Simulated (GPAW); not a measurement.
# GaN (F-43m) in GPAW: settings compared, part 2 of 2

GPAW 26.7.0.

**3. Equation of state, vdW-DF**

run.py reads:

```python
import spglib
from ase import Atoms
from ase.eos import EquationOfState
from ase.io import Trajectory, read
from ase.units import GPa
from gpaw import GPAW, PW

atoms = read('GaN.cif')
cell, positions, numbers = spglib.find_primitive(
    (atoms.cell[:], atoms.get_scaled_positions(), atoms.numbers), symprec=1e-4)
atoms = Atoms(numbers, cell=cell, scaled_positions=positions, pbc=True)

traj = Trajectory('eos.traj', 'w')
volumes, energies = [], []
for x in [0.94, 0.96, 0.98, 1.0, 1.02, 1.04, 1.06]:
    a = atoms.copy()
    a.set_cell(atoms.cell * x**(1 / 3), scale_atoms=True)
    calc = GPAW(mode=PW(800),
                xc={'name': 'vdW-DF', 'backend': 'libvdwxc'},
                kpts={'size': (10, 10, 10), 'gamma': True},
                occupations={'name': 'fermi-dirac', 'width': 0.05},
                nbands=11,
                convergence={'density': 1e-05, 'energy': 1e-05},
                maxiter=150,
                txt=f'eos-{x:.2f}.txt')
    a.calc = calc
    energies.append(a.get_potential_energy(force_consistent=True))
    volumes.append(a.get_volume())
    calc.write(f'eos-{x:.2f}.gpw')
    traj.write(a)
    print(f'{x:.2f} {volumes[-1]:10.4f} A^3 {energies[-1]:14.6f} eV', flush=True)

v0, e0, B = EquationOfState(volumes, energies, eos='birchmurnaghan').fit()
print(f'V0 = {v0:.4f} A^3, E0 = {e0:.6f} eV, B0 = {B / GPa:.2f} GPa')
```

GaN.cif reads:

```cif
data_GaN
_cell_length_a 4.50700122
_cell_length_b 4.50700122
_cell_length_c 4.50700122
_cell_angle_alpha 90.00000000
_cell_angle_beta 90.00000000
_cell_angle_gamma 90.00000000
_space_group_name_H-M_alt 'F-43m'
_space_group_name_Hall 'F -4 2 3'
_space_group_IT_number 216
loop_
_space_group_symop_operation_xyz
'x,y,z'
'y,-x,-z'
'-x,-y,z'
'-y,x,-z'
'x,-y,-z'
'y,x,z'
'-x,y,-z'
'-y,-x,z'
'z,x,y'
'-z,y,-x'
'z,-x,-y'
'-z,-y,x'
'-z,x,-y'
'z,y,x'
'-z,-x,y'
'z,-y,-x'
'y,z,x'
'-x,-z,y'
'-y,z,-x'
'x,-z,-y'
'-y,-z,x'
'x,z,y'
'y,-z,-x'
'-x,z,-y'
'x,y+1/2,z+1/2'
'y,-x+1/2,-z+1/2'
'-x,-y+1/2,z+1/2'
'-y,x+1/2,-z+1/2'
'x,-y+1/2,-z+1/2'
'y,x+1/2,z+1/2'
'-x,y+1/2,-z+1/2'
'-y,-x+1/2,z+1/2'
'z,x+1/2,y+1/2'
'-z,y+1/2,-x+1/2'
'z,-x+1/2,-y+1/2'
'-z,-y+1/2,x+1/2'
'-z,x+1/2,-y+1/2'
'z,y+1/2,x+1/2'
'-z,-x+1/2,y+1/2'
'z,-y+1/2,-x+1/2'
'y,z+1/2,x+1/2'
'-x,-z+1/2,y+1/2'
'-y,z+1/2,-x+1/2'
'x,-z+1/2,-y+1/2'
'-y,-z+1/2,x+1/2'
'x,z+1/2,y+1/2'
'y,-z+1/2,-x+1/2'
'-x,z+1/2,-y+1/2'
'x+1/2,y,z+1/2'
'y+1/2,-x,-z+1/2'
'-x+1/2,-y,z+1/2'
'-y+1/2,x,-z+1/2'
'x+1/2,-y,-z+1/2'
'y+1/2,x,z+1/2'
'-x+1/2,y,-z+1/2'
'-y+1/2,-x,z+1/2'
'z+1/2,x,y+1/2'
'-z+1/2,y,-x+1/2'
'z+1/2,-x,-y+1/2'
'-z+1/2,-y,x+1/2'
'-z+1/2,x,-y+1/2'
'z+1/2,y,x+1/2'
'-z+1/2,-x,y+1/2'
'z+1/2,-y,-x+1/2'
'y+1/2,z,x+1/2'
'-x+1/2,-z,y+1/2'
'-y+1/2,z,-x+1/2'
'x+1/2,-z,-y+1/2'
'-y+1/2,-z,x+1/2'
'x+1/2,z,y+1/2'
'y+1/2,-z,-x+1/2'
'-x+1/2,z,-y+1/2'
'x+1/2,y+1/2,z'
'y+1/2,-x+1/2,-z'
'-x+1/2,-y+1/2,z'
'-y+1/2,x+1/2,-z'
'x+1/2,-y+1/2,-z'
'y+1/2,x+1/2,z'
'-x+1/2,y+1/2,-z'
'-y+1/2,-x+1/2,z'
'z+1/2,x+1/2,y'
'-z+1/2,y+1/2,-x'
'z+1/2,-x+1/2,-y'
'-z+1/2,-y+1/2,x'
'-z+1/2,x+1/2,-y'
'z+1/2,y+1/2,x'
'-z+1/2,-x+1/2,y'
'z+1/2,-y+1/2,-x'
'y+1/2,z+1/2,x'
'-x+1/2,-z+1/2,y'
'-y+1/2,z+1/2,-x'
'x+1/2,-z+1/2,-y'
'-y+1/2,-z+1/2,x'
'x+1/2,z+1/2,y'
'y+1/2,-z+1/2,-x'
'-x+1/2,z+1/2,-y'
loop_
_atom_site_label
_atom_site_type_symbol
_atom_site_symmetry_multiplicity
_atom_site_Wyckoff_symbol
_atom_site_fract_x
_atom_site_fract_y
_atom_site_fract_z
_atom_site_occupancy
Ga1 Ga 4 a 0.0000000000 0.0000000000 0.0000000000 1
N1 N 4 d 0.2500000000 0.2500000000 0.7500000000 1
```

Potentials or basis: GPAW PAW data sets (gpaw-data 1.2.1), pw.

On the command line:

```bash
> OMP_NUM_THREADS=1 python run.py
```

Output:

```text
__  _  _
 | _ |_)|_||  |
 |__||  | ||/\| - 26.7.0

Input parameters:
  mode=PW(ecut=800.0),
  convergence={'density': 1e-05, 'energy': 1e-05},
  kpts=MonkhorstPack(size=(10, 10, 10), gamma=True),
  maxiter=150,
  nbands=11,
  occupations=Occupations(name='fermi-dirac', width=0.05),
  xc=XC(name='vdW-DF', backend='libvdwxc')

Diagonalizing LCAO Hamiltonian
Converting LCAO to pw mode

                 N

       Ga

Atoms  # Å, Bohr magnetons
|   | symbol |        x |        y |        z |    initial magnetic moments |
|---|--------|----------|----------|----------|-----------------------------|
| 0 |     Ga | 0.000000 | 0.000000 | 0.000000 | ( 0.0000,  0.0000,  0.0000) |
| 1 |      N | 3.311247 | 3.311247 | 3.311247 | ( 0.0000,  0.0000,  0.0000) |

Unit cell  # Å
| periodic |        x |        y |        z |  lengths |    angles |
|----------|----------|----------|----------|----------|-----------|
|      yes | 0.000000 | 2.207498 | 2.207498 | 3.121873 | 60.000000 |
|      yes | 2.207498 | 0.000000 | 2.207498 | 3.121873 | 60.000000 |
|      yes | 2.207498 | 2.207498 | 0.000000 | 3.121873 | 60.000000 |

Number of symmetries: 24
Symmetry operations  # r_c * U_cc + t_c -> r_c
|    | kind |            matrix            |
|----|------|------------------------------|
|  0 |  E   |  1, 0, 0,  0, 1, 0,  0, 0, 1 |
|  1 |  σ   |  1, 0, 0,  0, 0, 1,  0, 1, 0 |
|  2 |  σ   |  1, 0,-1,  0, 1,-1,  0, 0,-1 |
|  3 |  C3  |  1, 0,-1,  0, 0,-1,  0, 1,-1 |
|  4 |  C3  |  1,-1, 0,  0,-1, 1,  0,-1, 0 |
|  5 |  σ   |  1,-1, 0,  0,-1, 0,  0,-1, 1 |
|  6 |  σ   |  0, 1, 0,  1, 0, 0,  0, 0, 1 |
|  7 |  C3  |  0, 1, 0,  0, 0, 1,  1, 0, 0 |
[... 138 lines left out ...]
xc functional:
  name: vdW-DF with libvdwxc
  Mode: serial
  Semilocal: GGA_X_PBE_R+LDA_C_PW with 2 nearest neighbor stencil
  Local blocksize: 42 x 42 x 42
  PAW datasets: revPBE

convergence criteria:
- Maximum integral of absolute [dens]ity change: 1e-05 electrons / valence electron
- Maximum [total energy] change in last 3 cyles: 1e-05 eV / valence electron
- Maximum integral of absolute [eigenst]ate change: 4e-08 eV^2 / valence electron
maximum number of iterations: 150

SCF iterations
|iter     | |      energy | eigst |  dens |
|---------|-|-------------|-------|-------|
|iter:   1| |  -53.051162 | -0.11 |       |
|iter:   2| |  -52.448706 | -1.99 | -0.54 |
|iter:   3| |  -50.778756 | -0.57 | -0.59 |
|iter:   4| |  -50.777581 | -2.99 | -1.30 |
|iter:   5| |  -50.779086 | -3.34 | -1.56 |
|iter:   6| |  -50.779109 | -5.37 | -2.81 |
|iter:   7| |  -50.779126c| -5.82 | -3.16 |
|iter:   8| |  -50.779126c| -7.66c| -4.19 |
|iter:   9| |  -50.779126c| -8.53c| -4.82 |
|iter:  10| |  -50.779126c| -8.42c| -5.57c|

Converged in 10 steps
Energy contributions relative to reference atoms: (reference = -54372.123966)

Energy contributions:
  Kinetic:          49.357741
  Coulomb:         -42.799403
  Zero:              0.143196
  External:          0.000000
  Xc:              -57.480659
  Entropy:          -0.000000
  Spinorbit:         0.000000
  ----------------------------
  Free energy:     -50.779126
  Extrapolated:    -50.779126

dipole moment: (-9.904961, -9.904961, -9.904961)  # |e|*Ang

Fermi level: 8.100
Eigenvalues  # (at kpt = [0.000, 0.000, 0.000])
| band index |      eig [eV] | occ [0-2] |
|------------|---------------|-----------|
|          0 |        -9.115 |     2.000 |
|          1 |         7.201 |     2.000 |
|          2 |         7.201 |     2.000 |
|          3 |         7.201 |     2.000 |
|          4 |         9.630 |     0.000 |
|          5 |        18.157 |     0.000 |
|          6 |        18.157 |     0.000 |
|          7 |        18.157 |     0.000 |
|          8 |        26.038 |     0.000 |
|          9 |        26.099 |     0.000 |
|         10 |        26.143 |     0.000 |

Gap: 2.429 eV
Transition (v -> c):
  (s=0, k=0, n=3, [0.00, 0.00, 0.00]) -> (s=0, k=0, n=4, [0.00, 0.00, 0.00])
No difference between direct/indirect transitions
# Writing to eos-0.94.gpw (mode='')
```

stdout:

```text
0.94    21.5145 A^3     -50.779126 eV
0.96    21.9722 A^3     -50.875042 eV
0.98    22.4300 A^3     -50.952873 eV
1.00    22.8877 A^3     -51.014746 eV
1.02    23.3455 A^3     -51.062285 eV
1.04    23.8033 A^3     -51.097873 eV
1.06    24.2610 A^3     -51.120850 eV
<dir> UserWarning: The minimum volume of your fit is not in your volumes.  You may not have a minimum in your dataset!
  warnings.warn(
V0 = 25.1641 A^3, E0 = -51.138289 eV, B0 = 159.02 GPa
```

eos-0.96.txt:

```text
SCF iterations
|iter     | |      energy | eigst |  dens |
|---------|-|-------------|-------|-------|
|iter:   1| |  -53.106419 | -0.13 |       |
|iter:   2| |  -52.508139 | -1.99 | -0.54 |
|iter:   3| |  -50.873885 | -0.58 | -0.59 |
|iter:   4| |  -50.873334 | -3.03 | -1.29 |
[... 31 lines left out ...]
|          3 |         6.935 |     2.000 |
|          4 |         9.218 |     0.000 |
|          5 |        17.743 |     0.000 |
|          6 |        17.743 |     0.000 |
|          7 |        17.743 |     0.000 |
|          8 |        25.584 |     0.000 |
|          9 |        25.638 |     0.000 |
|         10 |        25.772 |     0.000 |

Gap: 2.283 eV
Transition (v -> c):
  (s=0, k=0, n=3, [0.00, 0.00, 0.00]) -> (s=0, k=0, n=4, [0.00, 0.00, 0.00])
No difference between direct/indirect transitions
# Writing to eos-0.96.gpw (mode='')
```

Results:

* Equilibrium volume: 12.58 Å³/atom (rough: see the caveat)
* Bulk modulus: 159 GPa (rough)

Energy against volume, from the lowest point:
```tsv
volume (Å³/atom)	energy (meV/atom)
10.757	170.86
10.986	122.90
11.215	83.99
11.444	53.05
11.673	29.28
11.902	11.49
12.131	0.00
```

Caveat: the data sets keep Ga 3d, Li 1s and Be 1s frozen, and some such compounds lay over 1.5 % in volume off other programs; the minimum lies near or beyond the end of the volumes run; the PAW data sets were made with another functional, which shifts forces and pressure a little.

**4. Band structure, PW91, spin-orbit coupling, no magnetisation**

run.py reads:

```python
import numpy as np
from ase.dft.bandgap import bandgap
from ase.io import read, write
from ase.units import GPa
from gpaw import GPAW, PW, setup_paths
from gpaw.spinorbit import soc_eigenstates

setup_paths.insert(0, '.')

atoms = read('POSCAR')

calc = GPAW(mode=PW(800),
            xc='GGA_X_PW91+GGA_C_PW91',
            kpts={'size': (10, 10, 10), 'gamma': True},
            occupations={'name': 'fermi-dirac', 'width': 0.05},
            nbands=11,
            convergence={'density': 1e-05, 'energy': 1e-05},
            maxiter=150,
            txt='gpaw.txt')
atoms.calc = calc
energy = atoms.get_potential_energy()
forces = atoms.get_forces()
stress = atoms.get_stress()
calc.write('gs.gpw')
write('result.traj', atoms)
print(f'Energy: {energy:.6f} eV')
print('Forces (eV/A):')
print(forces.round(4))
print('Stress (GPa):', (stress / GPa).round(3))
print('Fermi level:', round(calc.get_fermi_level(), 4), 'eV')
print(f'Gap: {bandgap(calc)[0]:.4f} eV, direct: {bandgap(calc, direct=True)[0]:.4f} eV')

path = atoms.cell.bandpath('GXWKGLUWLK,UX', npoints=80, eps=1e-4)
bs_calc = calc.fixed_density(kpts=path, symmetry='off', nbands=19,
                             convergence={'bands': 'CBM+6.0', 'eigenstates': 1e-6}, txt='bands.txt')
bs = bs_calc.band_structure()
bs.write('bs.json')
print(f'Gap on the path: {bandgap(bs_calc)[0]:.4f} eV')

soc = soc_eigenstates(bs_calc, theta=90, phi=0)
np.savetxt('soc_bands.dat', soc.eigenvalues(), fmt='%.4f')
mesh = soc_eigenstates('gs.gpw', theta=90, phi=0)
np.savetxt('soc_mesh.dat', mesh.eigenvalues(), fmt='%.4f')
print('Fermi level with spin-orbit coupling:', round(mesh.fermi_level, 4), 'eV')
```

POSCAR reads:

```
GaN
1.0
    0.0000000000      2.2535006075      2.2535006075
    2.2535006075      0.0000000000      2.2535006075
    2.2535006075      2.2535006075      0.0000000000
Ga N
1 1
Direct
    0.0000000000      0.0000000000      0.0000000000
    0.2500000000      0.2500000000      0.2500000000
```

Potentials or basis: PAW data sets generated in the run's folder for this functional, pw.

On the command line:

```bash
> gpaw-setup -f GGA_X_PW91+GGA_C_PW91 Ga N
> OMP_NUM_THREADS=1 python run.py
```

The run converged. Its results:

```
Free energy             : -12.1749 eV
Pressure                : 11.5 GPa
Band gap on the k mesh  : 1.84 eV, direct
Band gap along the path : 1.84 eV, direct
```

Levels at the corners of the path, in eV from the valence-band top:
```tsv
point	band 4	band 5	band 6	band 7	band 8	band 9	band 10	band 11	band 12
Γ	-0.03	0.00	0.00	0.00	0.00	1.84	1.84	10.16	10.16
X	-6.18	-2.67	-2.67	-2.63	-2.63	3.41	3.41	6.74	6.74
W	-5.63	-3.76	-3.75	-3.59	-3.53	6.31	6.32	8.47	8.48
K	-5.83	-4.27	-4.22	-2.14	-2.14	5.08	5.08	7.95	7.95
Γ	-0.03	0.00	0.00	0.00	0.00	1.84	1.84	10.16	10.16
L	-6.98	-0.98	-0.98	-0.94	-0.94	4.73	4.73	8.82	8.82
U	-5.83	-4.27	-4.22	-2.14	-2.14	5.08	5.08	7.95	7.95
W	-5.63	-3.76	-3.75	-3.59	-3.53	6.31	6.32	8.47	8.48
L	-6.98	-0.98	-0.98	-0.94	-0.94	4.73	4.73	8.82	8.82
K	-5.83	-4.27	-4.22	-2.14	-2.14	5.08	5.08	7.95	7.95
U	-5.83	-4.27	-4.22	-2.14	-2.14	5.08	5.08	7.95	7.95
X	-6.18	-2.67	-2.67	-2.63	-2.63	3.41	3.41	6.74	6.74
```

Caveat: the data sets keep Ga 3d, Li 1s and Be 1s frozen, and some such compounds lay over 1.5 % in volume off other programs; spin-orbit coupling was added after a scalar SCF, so levels and gaps hold it while energy, forces, pressure and moments don't; this program's spin-orbit splittings come out too wide for heavy elements.

**5. Overview**

```tsv
task	level	potentials or basis	spin	band path	band points	spin axis theta (degrees)	spin axis phi (degrees)	soc after scf	gap on the mesh (eV)	pressure (GPa)
band structure	LDA	the program's PAW data sets (release 1.2.1) made for this functional, pw	SOC, no magnetisation	GXWKGLUWLK,UX	60	54.7	45	second variation	1.87	0.8
equation of state	vdW-DF	GPAW PAW data sets (gpaw-data 1.2.1), pw	off	-	-	-	-	-	-	-
band structure	PW91	PAW data sets generated in the run's folder for this functional, pw	SOC, no magnetisation	GXWKGLUWLK,UX	80	90	0	second variation	1.84	11.5
```

Alike in all rows: cell as given; k mesh 10 × 10 × 10; cutoff (eV) 800; smearing fermi-dirac 0.05 eV.

Caveats: the data sets keep Ga 3d, Li 1s and Be 1s frozen, and some such compounds lay over 1.5 % in volume off other programs; spin-orbit coupling was added after a scalar SCF, so levels and gaps hold it while energy, forces, pressure and moments don't (some runs); this program's spin-orbit splittings come out too wide for heavy elements (some runs); the minimum lies near or beyond the end of the volumes run (some runs); the PAW data sets were made with another functional, which shifts forces and pressure a little (some runs).

Total energies depend on the potentials used, so only differences within one code and one set of settings carry meaning.

**6. Against experiment**

Step 2. A measured gap of GaN is 3.299 eV (direct; 0 K; a printed reference work, textbook); the calculated 1.87 eV misses it by -1.43 eV. The value is that of LDA, without temperature or zero-point motion. Semilocal functionals fall short of measured gaps as a rule. The cell is a database's relaxed one, not the measured one, which moves gaps too.

Step 4. A measured gap of GaN is 3.299 eV (direct; 0 K; a printed reference work, textbook); the calculated 1.84 eV misses it by -1.46 eV. The value is that of PW91, without temperature or zero-point motion. Semilocal functionals fall short of measured gaps as a rule. The cell is a database's relaxed one, not the measured one, which moves gaps too.
